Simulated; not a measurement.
**HgF2: a single-point run**

Aim: a sound single-point run of HgF2. The structure is shown as the input types it.

Method: density functional or hybrid calculation with the settings of its input, plane waves (as first typed).

1 further run of the same task is left out (it didn't finish).

## (1) The starting structure

It takes space group Fm-3m (No. 225, cubic). Conventional cell: a = 5.520 Å, b = 5.520 Å, c = 5.520 Å, α = 90.00°, β = 90.00°, γ = 90.00°. Hg (site symmetry m-3m) has 8 F at 2.39 Å as nearest neighbours. Around F (site symmetry -43m) lie 4 Hg at 2.39 Å.

Coordinates:

```
Hg F
1.0
     0.00000    2.76010    2.76010
     2.76010    0.00000    2.76010
     2.76010    2.76010    0.00000
Hg F
1 2
Direct
  0.00000 0.00000 0.00000
  0.25000 0.25000 0.25000
  0.75000 0.75000 0.75000
```

## (2) The run

input.yaml

```yaml
crystal:
  lattice:
    - [0.0, 2.7600953082, 2.7600953082]
    - [2.7600953082, 0.0, 2.7600953082]
    - [2.7600953082, 2.7600953082, 0.0]
  atoms:
    - { symbol: Hg, position: [0.0, 0.0, 0.0] }
    - { symbol: F, position: [0.25, 0.25, 0.25] }
    - { symbol: F, position: [0.75, 0.75, 0.75] }
kpoints:
  mp_grid: { grid: [6, 6, 6] }
hamiltonian:
  xc: pbe
scf:
  occupations: { method: fixed }
  n_extra_bands: 4
  max_iter: 58
output:
  forces: true
  stress: true
  eigenvalues: true
basis:
  ecutwfc: 80
```

The run is started by

```bash
$ dft run input.yaml --threads 4 --pin off --max-ram 3686MiB --backend cpu --events-out ev --progress --plain --runs-dir out
```

Q: Will this input give a usable result? If not, why, and what should change?

The program finished normally, with warnings (band overlap at count, cutoff below recommended, metallic iterate). It gives a pressure of -260 GPa, which is large.

In the input, basis.ecutwfc is 80. The cutoff lies far under what these potentials need. The potentials' recommended cutoff is 420 eV.

Run again and compare: delete basis.ecutwfc (the default then holds).

Time and hardware: of two timed runs behind this (inputs of 3 atoms), the shorter took 0.33 s of wall time and the longer 0.44 s, on 4 threads (processor not recorded). Of these: PBE single point, 0.44 s. The program was a development build.
